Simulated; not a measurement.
## Notes on Zr2Si

```
Si Zr
1.0
    -3.30597    3.30597    2.69863
     3.30597   -3.30597    2.69863
     3.30597    3.30597   -2.69863
Si Zr
2 4
Direct
  0.25000 0.25000 0.00000
  0.75000 0.75000 0.00000
  0.66700 0.16700 0.83400
  0.16700 0.33300 0.50000
  0.33300 0.83300 0.16600
  0.83300 0.66700 0.50000
```

The numbers come from plane-wave PAW DFT: PBEsol, spin-orbit coupling, 420 eV, 6×6×6 Γ-centred k points, fermi-dirac occupations (width 0.1 eV). Nothing was relaxed.

The state carries no moments; the state need not be the lowest.

**Question.** Which atom feels the largest force, and which way?

**Answer.** The largest is on Zr3 (and as large on other atoms): 0.75 eV/Å, components (-0.53, -0.53, 0.00). It makes 106° with the line to a nearest neighbour, Si1 at 2.81 Å.

**Question.** What happens at the Fermi level?

**Answer.** It is a metal, with about 4.7 states/eV a cell as the mean within 0.25 eV of the Fermi level, mostly Zr d (83 %).

**Question.** Is it stable against the elements?

**Answer.** -0.81 eV an atom against the elements' usual phases (free molecules for gases, crystals otherwise, with no correction for O₂ or N₂), so it is bound against them; other compounds may still compete. Relaxing would lower it.

**Question.** Is the cell too large or too small?

**Answer.** The pressure is -4.2 GPa (compression positive), so with the atoms held at these fractions the cell would first shrink. The principal stresses -5.3, -3.6, -3.6 GPa differ, so its shape would change too.

Origin: a database entry at a rescaled volume.

Time and hardware: the run behind this (6 atoms in its input) took 3 min of wall time on 2 threads (processor not recorded). The program was a development build.
